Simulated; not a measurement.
Crystal: TiAg.

```
CELL_PARAMETERS angstrom
2.90381 0.00000 0.00000
0.00000 2.90381 0.00000
0.00000 0.00000 8.13270
ATOMIC_POSITIONS crystal
Ag 0.50000 0.00000 0.62675
Ag 0.00000 0.50000 0.37325
Ti 0.50000 0.00000 0.11651
Ti 0.00000 0.50000 0.88349
```

The cell comes from a database or a generator and needn't be the stable form of this composition.

- Program: an electronic-structure code
- Task: relaxation of cell and atoms
- Functional: revPBE
- Potentials or basis: built-in PAW
- Cutoff: 420 eV (not typed: the program's choice for these potentials)
- k mesh: 9 × 9 × 4
- Occupations: fermi-dirac, width 0.05 eV
- Spin: no spin polarisation

At the start: volume 17.14 Å³/atom.

**Question.** Where does the relaxation end?

**Answer.** It ends after 6 steps and the volume is 17.95 Å³/atom (+4.7 %); space group P4/nmm (No. 129, to 0.05 Å).

Step by step:
| step | energy change (eV) | largest force (eV/Å) | volume (Å³) |
| --- | --- | --- | --- |
| 1 | 0.0000 | 0.1828 | 68.58 |
| 2 | -0.0512 | 0.0305 | 71.52 |
| 3 | -0.0521 | 0.0090 | 71.87 |
| 4 | -0.0523 | 0.0045 | 71.81 |
| 5 | -0.0523 | 0.0005 | 71.82 |
| 6 | -0.0531 | 0.0005 | 71.82 |

Final structure:
```
Ag Ti
1.0
     2.93383    0.00000    0.00000
     0.00000    2.93383    0.00000
     0.00000    0.00000    8.34378
Ag Ti
2 2
Cartesian
  1.4669 0.0000 5.2578
  0.0000 1.4669 3.0860
  1.4669 0.0000 0.9444
  0.0000 1.4669 7.3994
```

Caveat: the plane-wave basis is chosen anew once the cell has moved, so the energies of steps on either side of that aren't comparable; the PAW data sets come from PBE, with cores solved anew for the run's functional, which leaves a small shift of forces and pressure.

Time and hardware: the revPBE cell relaxation behind this (4 atoms in its input) took 18 s of wall time on 2 threads of Arm Neoverse V2, with a peak memory of 0.41 GiB. Launch command: `dft run input.yaml --threads 2 --pin off --max-ram 5632MiB --backend cpu --events-out ev --progress --plain --runs-dir out`. The host was shared, and the program was a development build.
